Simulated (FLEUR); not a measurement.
Cu3N under changes of volume

One of the cells (13.794 Å³/atom); the others are scaled copies at fixed shape and fractional positions:

```
Cu N
1.0
     3.80700    0.00000    0.00000
     0.00000    3.80700    0.00000
     0.00000    0.00000    3.80700
Cu N
3 1
Direct
  0.00000 0.00000 0.50000
  0.00000 0.50000 0.00000
  0.50000 0.00000 0.00000
  0.00000 0.00000 0.00000
```

| Item | Value |
| --- | --- |
| Program | FLEUR MaX-R8.1 (later development tree) |
| Functional | PBEsol |
| Potentials or basis | all-electron |
| Basis | FLAPW |
| Kmax | 5.36 1/bohr |
| k mesh | 7 × 7 × 7 |
| Occupations | fermi-dirac, width 0.05 eV |
| Spin | no spin polarisation |

| volume (Å³/atom) | energy over the lowest point (meV/atom) | gap on the mesh (eV) |
| --- | --- | --- |
| 12.966 | 4.17 | 0.84 |
| 13.242 | 0.00 | 0.88 |
| 13.518 | 0.88 | 0.91 |
| 13.794 | 6.10 | 0.94 |
| 14.070 | 15.27 | 0.97 |
| 14.346 | 27.90 | 1.00 |
| 14.622 | ? | ? |

Problem. What does the run at 14.622 Å³/atom give?

Solution. Energy over the lowest point 43.85 meV/atom; gap on the mesh 1.03 eV.

Worked out: A Birch-Murnaghan fit of order 3 (a polynomial in V^(-2/3)) to the other rows has its minimum at 13.33 Å³/atom with B0 = V·E''(V) = 134 GPa and B' = 4.9. It gives 43.59 meV/atom at 14.622 Å³/atom, against the run's 43.85. A straight line through the other rows of the gap, of slope 1.55 eV per unit of ln V, extrapolates to 1.03 eV, against the run's 1.03.

Energies are extrapolated to zero smearing.

Caveats: an odd mesh through Γ misses points on the zone boundary, where band edges often lie.

Time and hardware: 7 timed runs behind this (PBEsol equation of state; inputs of 4 atoms) needed 33 to 43 s of wall time each (median 37 s), on 4 MPI ranks of Intel Xeon 6975P-C (Granite Rapids). Launch command: `inpgen -f crystal.txt -profile fastHighL; mpirun -n 4 fleur_MPI -pe_per_kpt 1`. The hosts were shared with other jobs, which can slow a run.
